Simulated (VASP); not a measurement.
# Sn4Pt (Ccce) in VASP: a series of runs

Runs on Sn4Pt. Level: PBEsol. Tasks: core levels.

All numbers are computed with VASP 6.6.1; they aren't measurements. Logs are shortened: lines on timing, memory, paths and dates and some standing lists are left out, and cuts for length are marked.

## Step 1: Starting point

The structure is orthorhombic, space group Ccce (No. 68). The conventional cell has a = 6.426 Å, b = 11.381 Å, c = 6.397 Å, α = 90.00°, β = 90.00°, γ = 90.00°. Around Sn (site symmetry 1) lie 2 Pt at 2.76 to 2.77 Å and 3 Sn at 3.01 to 3.17 Å. Around Pt (site symmetry 222) lie 8 Sn at 2.76 to 2.77 Å.

## Step 2: Core levels, PBEsol

Input file INCAR:

```
ALGO = Fast
EDIFF = 1E-6
ENCUT = 520
GGA = PS
ICORELEVEL = 1
ISIF = 2
ISMEAR = 1
KPAR = 4
LASPH = True
LCHARG = False
LREAL = False
LWAVE = False
NELM = 80
PREC = Accurate
SIGMA = 0.1
```

Input file KPOINTS:

```
k-points
0
Gamma
  3 3 2
```

Input file POSCAR:

```
Sn4Pt
1.0
    3.2130000000     -5.6905000000      0.0000000000
    3.2130000000      5.6905000000      0.0000000000
    0.0000000000      0.0000000000     12.7940000000
Sn Pt
16 4
Direct
    0.2020000000      0.4520000000      0.0865000000
    0.2020000000      0.4520000000      0.5865000000
    0.5480000000      0.7980000000      0.4135000000
    0.5480000000      0.7980000000      0.9135000000
    0.7020000000      0.9520000000      0.1635000000
    0.7020000000      0.9520000000      0.6635000000
    0.0480000000      0.2980000000      0.3365000000
    0.0480000000      0.2980000000      0.8365000000
    0.2980000000      0.0480000000      0.1635000000
    0.2980000000      0.0480000000      0.6635000000
    0.9520000000      0.7020000000      0.3365000000
    0.9520000000      0.7020000000      0.8365000000
    0.7980000000      0.5480000000      0.0865000000
    0.7980000000      0.5480000000      0.5865000000
    0.4520000000      0.2020000000      0.4135000000
    0.4520000000      0.2020000000      0.9135000000
    0.0000000000      0.0000000000      0.0000000000
    0.0000000000      0.0000000000      0.5000000000
    0.5000000000      0.5000000000      0.2500000000
    0.5000000000      0.5000000000      0.7500000000
```

Potentials or basis: VASP PAW PBE potentials, release 64 (Sn_d, Pt).

Command:

```sh
cat potpaw_PBE.64/Sn_d/POTCAR potpaw_PBE.64/Pt/POTCAR > POTCAR
mpirun -np 4 vasp_std > vasp.out
```

OUTCAR:

```text
EDIFF = 1E-6
   ENCUT = 520
   GGA = PS
   ISIF = 2
   ISMEAR = 1
   LASPH = True
   LREAL = False
   NELM = 80
   PREC = Accurate

 ion  position               nearest neighbor table
   1  0.202  0.452  0.087-  19 2.76  17 2.77  13 3.01   4 3.14   9 3.17   7 3.35   8 3.35   5 3.36
                             5 3.36  16 3.60  13 3.61   9 3.74
   2  0.202  0.452  0.587-  20 2.76  18 2.77  14 3.01   3 3.14  10 3.17   7 3.35   8 3.35   6 3.36
                             6 3.36  15 3.60  14 3.61  10 3.74
   3  0.548  0.798  0.413-  19 2.76  18 2.77  15 3.01   2 3.14  11 3.17   5 3.35   6 3.35   7 3.36
                             7 3.36  14 3.60  15 3.61  11 3.74
   4  0.548  0.798  0.913-  20 2.76  17 2.77  16 3.01   1 3.14  12 3.17   5 3.35   6 3.35   8 3.36
                             8 3.36  13 3.60  16 3.61  12 3.74
   5  0.702  0.952  0.163-  17 2.76  19 2.77   9 3.01   7 3.14  13 3.17   4 3.35   3 3.35   1 3.36
                             1 3.36  11 3.60   9 3.61  13 3.74
   6  0.702  0.952  0.663-  18 2.76  20 2.77  10 3.01   8 3.14  14 3.17   4 3.35   3 3.35   2 3.36
                             2 3.36  12 3.60  10 3.61  14 3.74
   7  0.048  0.298  0.337-  18 2.76  19 2.77  11 3.01   5 3.14  15 3.17   2 3.35   1 3.35   3 3.36
                             3 3.36   9 3.60  11 3.61  15 3.74
   8  0.048  0.298  0.837-  17 2.76  20 2.77  12 3.01   6 3.14  16 3.17   2 3.35   1 3.35   4 3.36
                             4 3.36  10 3.60  12 3.61  16 3.74
   9  0.298  0.048  0.163-  17 2.76  19 2.77   5 3.01  11 3.14   1 3.17  15 3.35  16 3.35  13 3.36
[... 30 lines left out ...]
 A1 = (   3.2130000000,  -5.6905000000,   0.0000000000)
 A2 = (   3.2130000000,   5.6905000000,   0.0000000000)
 A3 = (   0.0000000000,   0.0000000000,  12.7940000000)

Analysis of symmetry for initial positions (statically):
=====================================================================
 Subroutine PRICEL returns following result:

  LATTYP: Found a base centered orthorhombic cell.
 ALAT       =     6.4260000000
 B/A-ratio  =     1.7710862123
 C/A-ratio  =     0.9954870837

  Lattice vectors:

 A1 = (   3.2130000000,  -5.6905000000,   0.0000000000)
 A2 = (   3.2130000000,   5.6905000000,   0.0000000000)
 A3 = (   0.0000000000,   0.0000000000,   6.3970000000)

   2 primitive cells build up your supercell.

 Routine SETGRP: Setting up the symmetry group for a
 base centered orthorhombic supercell.

[... 183 lines left out ...]
   1-  1s -28993.8880  2s  -4365.3791  2p  -3917.0010  3s   -831.5798  3p   -685.1276
       3d   -459.8444  4s   -120.4400  4p    -76.2119
   2-  1s -28993.8880  2s  -4365.3791  2p  -3917.0010  3s   -831.5798  3p   -685.1276
       3d   -459.8444  4s   -120.4400  4p    -76.2119
   3-  1s -28993.8880  2s  -4365.3791  2p  -3917.0010  3s   -831.5798  3p   -685.1276
       3d   -459.8444  4s   -120.4400  4p    -76.2119
   4-  1s -28993.8880  2s  -4365.3791  2p  -3917.0010  3s   -831.5798  3p   -685.1276
       3d   -459.8444  4s   -120.4400  4p    -76.2119
   5-  1s -28993.8880  2s  -4365.3791  2p  -3917.0010  3s   -831.5798  3p   -685.1276
       3d   -459.8444  4s   -120.4400  4p    -76.2119
   6-  1s -28993.8880  2s  -4365.3791  2p  -3917.0010  3s   -831.5798  3p   -685.1276
       3d   -459.8444  4s   -120.4400  4p    -76.2119
   7-  1s -28993.8880  2s  -4365.3791  2p  -3917.0010  3s   -831.5798  3p   -685.1276
       3d   -459.8444  4s   -120.4400  4p    -76.2119
   8-  1s -28993.8880  2s  -4365.3791  2p  -3917.0010  3s   -831.5798  3p   -685.1276
       3d   -459.8444  4s   -120.4400  4p    -76.2119
   9-  1s -28993.8880  2s  -4365.3791  2p  -3917.0010  3s   -831.5798  3p   -685.1276
[... 13 lines left out ...]
  16-  1s -28993.8880  2s  -4365.3791  2p  -3917.0010  3s   -831.5798  3p   -685.1276
       3d   -459.8444  4s   -120.4400  4p    -76.2119
  17-  1s -78389.7127  2s -13759.3795  2p -11919.6479  3s  -3223.2492  3p  -2687.7499
       3d  -2108.1217  4s   -683.5734  4p   -508.0194  4d   -295.0958  4f    -58.5101
       5s    -90.0241  5p    -44.1564
  18-  1s -78389.7127  2s -13759.3795  2p -11919.6479  3s  -3223.2492  3p  -2687.7499
       3d  -2108.1217  4s   -683.5734  4p   -508.0194  4d   -295.0958  4f    -58.5101
       5s    -90.0241  5p    -44.1564
  19-  1s -78389.7127  2s -13759.3795  2p -11919.6479  3s  -3223.2492  3p  -2687.7499
       3d  -2108.1217  4s   -683.5734  4p   -508.0194  4d   -295.0958  4f    -58.5101
       5s    -90.0241  5p    -44.1564
  20-  1s -78389.7127  2s -13759.3795  2p -11919.6479  3s  -3223.2492  3p  -2687.7499
       3d  -2108.1217  4s   -683.5734  4p   -508.0194  4d   -295.0958  4f    -58.5101
       5s    -90.0241  5p    -44.1564

 E-fermi :   9.1649     XC(G=0): -11.1027

 val. band max:        9.1604218709   @ k =  -0.3333   0.3333   0.5000
 cond. band min:       9.2069299767   @ k =   0.3333  -0.0000   0.0000
 fundamental gap:      0.0465081058
 Fermi energy:         9.1648900204

 k-point     1 :       0.0000    0.0000    0.0000
  band No.  band energies     occupation
      1     -12.5367      2.00000
      2     -12.5328      2.00000
      3     -12.5328      2.00000
      4     -12.5305      2.00000
      5     -12.5221      2.00000
      6     -12.4973      2.00000
[... 1165 lines left out ...]
    143      11.4675      0.00000
    144      11.4675      0.00000
 [bands above 144 left out]

------------------------ aborting loop because EDIFF is reached ----------------------------------------

  FORCE on cell =-STRESS in cart. coord.  units (eV):
  Direction    XX          YY          ZZ          XY          YZ          ZX
  --------------------------------------------------------------------------------------
  -------------------------------------------------------------------------------------
  Total        2.7876606      5.3281373      3.1902931      0.0000000      0.0000000      0.0000000
  in kB        9.5466936     18.2468749     10.9255592      0.0000000      0.0000000      0.0000000
  external PRESSURE =      12.9063759 kB  Pullay stress =       0.0000000 kB

 VOLUME and BASIS-vectors are now :
 -----------------------------------------------------------------------------
  energy-cutoff  :      520.00
  volume of cell :      467.84
      direct lattice vectors                 reciprocal lattice vectors
     3.213000000 -5.690500000  0.000000000     0.155617803 -0.087865741  0.000000000
     3.213000000  5.690500000  0.000000000     0.155617803  0.087865741  0.000000000
     0.000000000  0.000000000 12.794000000     0.000000000  0.000000000  0.078161638

 POSITION                                       TOTAL-FORCE (eV/Angst)
 -----------------------------------------------------------------------------------
      2.10130      1.42262      1.10668         0.263211      0.265296     -0.186476
      2.10130      1.42262      7.50368         0.263211      0.265296     -0.186476
      4.32470      1.42262      5.29032        -0.263211      0.265296      0.186476
      4.32470      1.42262     11.68732        -0.263211      0.265296      0.186476
      5.31430      1.42263      2.09182         0.263211      0.265296      0.186476
      5.31430      1.42263      8.48882         0.263211      0.265296      0.186476
[... 12 lines left out ...]
      3.21300      0.00000      3.19850        -0.000000      0.000000      0.000000
      3.21300      0.00000      9.59550        -0.000000      0.000000      0.000000
 -----------------------------------------------------------------------------------
    total drift:                                0.000000     -0.000000      0.000000

  FREE ENERGIE OF THE ION-ELECTRON SYSTEM (eV)
  ---------------------------------------------------
  free  energy   TOTEN  =      -101.7292348563 eV

  energy  without entropy=     -101.7228095890  energy(sigma->0) =     -101.72709310
```

Wall time 7.4 min (4 MPI ranks of Intel Xeon Platinum 8259CL at 2.50GHz (Skylake/Cascade Lake), shared host); peak memory 0.83 GiB.

What came out:

| Quantity | Value |
| --- | --- |
| Free energy | -101.7292 eV |
| Pressure | 1.3 GPa |
| Largest force | 0.418 eV/Å |
| Band gap on the k mesh | none (metal or under the smearing width) |

Forces on the atoms (eV/Å):
```
Sn   0.263  0.265 -0.186
Sn   0.263  0.265 -0.186
Sn  -0.263  0.265  0.186
Sn  -0.263  0.265  0.186
Sn   0.263  0.265  0.186
Sn   0.263  0.265  0.186
Sn  -0.263  0.265 -0.186
Sn  -0.263  0.265 -0.186
Sn  -0.263 -0.265  0.186
Sn  -0.263 -0.265  0.186
Sn   0.263 -0.265 -0.186
Sn   0.263 -0.265 -0.186
Sn  -0.263 -0.265 -0.186
Sn  -0.263 -0.265 -0.186
Sn   0.263 -0.265  0.186
Sn   0.263 -0.265  0.186
Pt   0.000  0.000  0.000
Pt   0.000  0.000  0.000
Pt   0.000  0.000  0.000
Pt   0.000  0.000  0.000
```

Stress tensor (GPa, compression positive):
```
0.95 0.00 0.00
0.00 1.82 0.00
0.00 0.00 1.09
```

Core levels (eV, on the scale of the bands):
| atom | levels |
| --- | --- |
| 1 Sn | 1s -28993.9, 2s -4365.4, 2p -3917.0, 3s -831.6, 3p -685.1, 3d -459.8, 4s -120.4, 4p -76.2 |
| 2 Sn | 1s -28993.9, 2s -4365.4, 2p -3917.0, 3s -831.6, 3p -685.1, 3d -459.8, 4s -120.4, 4p -76.2 |
| 3 Sn | 1s -28993.9, 2s -4365.4, 2p -3917.0, 3s -831.6, 3p -685.1, 3d -459.8, 4s -120.4, 4p -76.2 |
| 4 Sn | 1s -28993.9, 2s -4365.4, 2p -3917.0, 3s -831.6, 3p -685.1, 3d -459.8, 4s -120.4, 4p -76.2 |
| 5 Sn | 1s -28993.9, 2s -4365.4, 2p -3917.0, 3s -831.6, 3p -685.1, 3d -459.8, 4s -120.4, 4p -76.2 |
| 6 Sn | 1s -28993.9, 2s -4365.4, 2p -3917.0, 3s -831.6, 3p -685.1, 3d -459.8, 4s -120.4, 4p -76.2 |

Caveat: the k mesh is coarse (spacing up to 0.37 Å⁻¹), so the values aren't converged; the PAW data sets were made with another functional, which shifts forces and pressure a little.

(Continued in part 2 of 2.)
